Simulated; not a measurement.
# Cu2O: random displacements

Aim: for Cu2O, compute energies and forces of randomly disturbed cells.

The COD entry's cell or inner coordinates are ideal or old and differ from later refinements, so a difference from it is no clean test against experiment.

Program: an electronic-structure code. Level of theory: DFT PBEsol, scalar-relativistic, plane waves, PAW. These are calculated values, not measurements.

1 further run of the same task is left out (set aside as unsound or not needed).

**1. The structure to begin with**

It takes space group Pn-3m (No. 224, cubic). The conventional cell has a = 4.222 Å, b = 4.222 Å, c = 4.222 Å, α = 90.00°, β = 90.00°, γ = 90.00°. Around Cu (site symmetry -3m) lie 2 O at 1.83 Å. O (site symmetry -43m) is surrounded by 4 Cu at 1.83 Å.

Structure file:

```
CELL_PARAMETERS angstrom
4.22235 0.00000 0.00000
0.00000 4.22235 0.00000
0.00000 0.00000 4.22235
ATOMIC_POSITIONS crystal
Cu 0.25000 0.25000 0.25000
Cu 0.25000 0.75000 0.75000
Cu 0.75000 0.75000 0.25000
Cu 0.75000 0.25000 0.75000
O 0.00000 0.00000 0.00000
O 0.50000 0.50000 0.50000
```

This cell was relaxed beforehand with the same method: volume 12.55 Å³/atom, gap on the mesh 0.56 eV.

**2. The reference cell**

Reference values: F = -27473.9458 eV; pressure 0.00 GPa; largest force 0.000 eV/Å; gap on the mesh 0.56 eV. It was computed beforehand with the settings of the runs below.

**3. Next: random displacements**

All atoms are moved at random with no net shift, in some cells together with a random strain.

**4. rms move = 0.464 Å**

Contents of input.yaml:

```yaml
crystal:
  lattice:
    - [4.3012828853, -0.0189078752, 0.0035448525]
    - [-0.0189078752, 4.2170636005, 0.0258501763]
    - [0.0035448525, 0.0258501763, 4.2233427309]
  atoms:
    - { symbol: Cu, position: [0.3436068312, 0.1481601217, 0.2446883463] }
    - { symbol: Cu, position: [0.2103024367, 0.7430395414, 0.8012823326] }
    - { symbol: Cu, position: [0.742465395, 0.7218308566, 0.1975540644] }
    - { symbol: Cu, position: [0.6874634868, 0.378042097, 0.7493630248] }
    - { symbol: O, position: [0.1090497006, -0.0405277563, 0.0206148133] }
    - { symbol: O, position: [0.4071121498, 0.5494551396, 0.4864974186] }
basis:
  ecutwfc: 420
kpoints:
  mp_grid: { grid: [8, 8, 8] }
hamiltonian:
  xc: pbesol
scf:
  occupations: { method: gaussian, width: 0.05 }
output:
  forces: true
  stress: true
  eigenvalues: true
```

Run with:

```sh
dft run input.yaml --threads 1 --pin off --max-ram 2560MiB --backend cpu --events-out ev --progress --plain --runs-dir out
```

The program printed, shortened:

```text
Warning: RAYON_NUM_THREADS=1 ignored (pool sized by the plan → 1); use --threads N
[...]
Pseudopotentials: kind: paw
Pseudopotential: Cu, paw, valence charge 19, recommended cutoff 420 eV (normal), Cu.paw
Pseudopotential: O, paw, valence charge 6, recommended cutoff 420 eV (normal), O.paw
Functional definition: PBEsol
[...]
Crystal: 6 atoms, lattice volume = 76.602 Å³
Basis set: ecut = 420 eV, 1481 PW (Γ), exchange–correlation on 60×60×60 points (8 copies of the dense FFT grid, shifted against one another)
Bands: 53, of which v1, the nominal top of the filled ones, is band 44 counted from 1 (43 counted from 0)
Symmetry: 1 space group operations
Space group: P1 (ITA 1), of the structure as read, at distance tolerance 4.2e-5 Å
k-points: 260 of 512 (time reversal used)
[...]
SCF iter   1: F=—  HF=-27468.203802 eV  |F-HF|=—  |Δ(HF+E_count)|=         —  Δρ=1.94e-2  dr2=1.77e-1  ethr=1.77e-3  ⟨swp⟩=5.9  Hψ=51925  notcnv=0  defer=24
[...]
SCF iter  14: F=-27468.163145 eV  HF=-27468.163145 eV  |F-HF|=1.24e-8  |Δ(HF+E_count)|=   2.39e-8  Δρ=7.41e-6  dr2=3.85e-8  ethr=1.14e-10  ⟨swp⟩=7.6  Hψ=48630  notcnv=0
[...]
SCF converged after 14 iterations
Free energy (F): -27468.163145 eV
[...]
E sigma→0 (E₀):  -27468.163145 eV
Entropy (-TS):   -0.000000 eV (-0.000 meV/atom)
Fermi energy:    11.035831 eV
[...]
--- Forces (eV/Å), atoms counted from 1 ---
  atom   1  Cu     3.54940218     4.54939741     4.07335980
  atom   2  Cu     7.11734224   -14.87005136   -15.36214672
  atom   3  Cu     0.16318396     0.25318196     0.52515728
  atom   4  Cu     1.11644001    -0.92586267     0.66830636
  atom   5  O    -12.51595340    12.38956691    12.43755219
  atom   6  O      0.56957698    -1.39627192    -2.34222212
[...]
--- Stress (GPa, compression-positive) ---
       13.114262     -13.747113      -5.125520
      -13.747113      33.624861      39.417514
       -5.125521      39.417517      41.558366
  P = ⅓ Tr σ = 29.4325 GPa (294.325 kbar)
--- Band table (eV; the first three rows and the last of 260) ---
[...]
```

Wall time 79 s (1 thread of Oxide Virtual Turin-like (Zen 5), shared host); peak memory 0.91 GiB.

**5. Point rms move = 0.082 Å**

Contents of input.yaml:

```yaml
crystal:
  lattice:
    - [4.0904529533, 0.0444265528, 0.0123788099]
    - [0.0444265528, 4.0967155918, -0.1259817447]
    - [0.0123788099, -0.1259817447, 4.2380040003]
  atoms:
    - { symbol: Cu, position: [0.2617825226, 0.2545014044, 0.2544832466] }
    - { symbol: Cu, position: [0.230596761, 0.7362089072, 0.7347019048] }
    - { symbol: Cu, position: [0.7485919648, 0.7613992131, 0.2444495274] }
    - { symbol: Cu, position: [0.7380976133, 0.2404206495, 0.7406206249] }
    - { symbol: O, position: [0.012575596, 0.0109626192, 0.0205757053] }
    - { symbol: O, position: [0.5083555422, 0.4965072066, 0.5051689911] }
basis:
  ecutwfc: 420
kpoints:
  mp_grid: { grid: [8, 8, 8] }
hamiltonian:
  xc: pbesol
scf:
  occupations: { method: gaussian, width: 0.05 }
output:
  forces: true
  stress: true
  eigenvalues: true
```

Run with:

```sh
dft run input.yaml --threads 1 --pin off --max-ram 2560MiB --backend cpu --events-out ev --progress --plain --runs-dir out
```

The program printed, shortened:

```text
Warning: RAYON_NUM_THREADS=1 ignored (pool sized by the plan → 1); use --threads N
[...]
[... 4 set-up lines as earlier in the session ...]
[...]
Crystal: 6 atoms, lattice volume = 70.944 Å³
Basis set: ecut = 420 eV, 1381 PW (Γ), exchange–correlation on 60×60×60 points (8 copies of the dense FFT grid, shifted against one another)
Bands: 53, of which v1, the nominal top of the filled ones, is band 44 counted from 1 (43 counted from 0)
[... 1 set-up line as earlier in the session ...]
Space group: P1 (ITA 1), of the structure as read, at distance tolerance 4.1e-5 Å
k-points: 260 of 512 (time reversal used)
[...]
SCF iter   1: F=—  HF=-27473.581889 eV  |F-HF|=—  |Δ(HF+E_count)|=         —  Δρ=2.03e-2  dr2=1.91e-1  ethr=1.77e-3  ⟨swp⟩=6.0  Hψ=50313  notcnv=0  defer=20
[...]
SCF iter  11: F=-27473.534364 eV  HF=-27473.534364 eV  |F-HF|=6.53e-9  |Δ(HF+E_count)|=   3.19e-8  Δρ=4.22e-6  dr2=1.19e-8  ethr=1.14e-10  ⟨swp⟩=7.5  Hψ=48586  notcnv=0
[...]
SCF converged after 11 iterations
Free energy (F): -27473.534364 eV
[...]
E sigma→0 (E₀):  -27473.534364 eV
Fermi energy:    12.713462 eV
[...]
--- Forces (eV/Å), atoms counted from 1 ---
  atom   1  Cu     0.33493692     0.27018406     0.24804256
  atom   2  Cu    -0.64311401     0.91996250     0.99832828
  atom   3  Cu    -0.31376992    -0.50268081     0.58878860
  atom   4  Cu     1.25904579    -0.99041110     1.37246663
  atom   5  O     -1.74518266    -0.55857422    -1.89985111
  atom   6  O      1.10808205     0.86151933    -1.30778443
[...]
--- Stress (GPa, compression-positive) ---
       10.755637       0.874998       2.339260
        0.874997      10.314040       5.846907
        2.339260       5.846907       9.139250
  P = ⅓ Tr σ = 10.0696 GPa (100.696 kbar)
--- Band table (eV; the first three rows and the last of 260) ---
[...]
```

Wall time 85 s (1 thread of Oxide Virtual Turin-like (Zen 5), shared host); peak memory 0.89 GiB.

**6. The scan collected**

All points in order; energies are free energies above the reference cell:

| rms move (Å) | ΔE (meV/atom) | largest force (eV/Å) | shortest distance (Å) | pressure (GPa) | gap on the mesh (eV) |
| --- | --- | --- | --- | --- | --- |
| 0.000 | 0.0 | 0.00 | 1.83 | 0.0 | 0.56 |
| 0.082 | 68.6 | 2.64 | 1.72 | 10.1 | 0.62 |
| 0.464 | 963.8 | 22.53 | 1.38 | 29.4 | 0.29 |

**7. Outcome**

```
      quantity                                     value
costliest cell  963.8 meV/atom at an rms move of 0.464 Å
```

**Reading.** The cost runs from 68.6 to 963.8 meV/atom. Energy over the square of the rms move lies between 4.5 and 10.1 eV/Å² per atom; a harmonic solid under isotropic random moves would keep it roughly constant, while strain and close contacts change it. The gap on the mesh stays between 0.29 and 0.62 eV. Where forces pass 15 eV/Å atoms stand far too close, the PAW spheres overlap strongly and those numbers are rough.
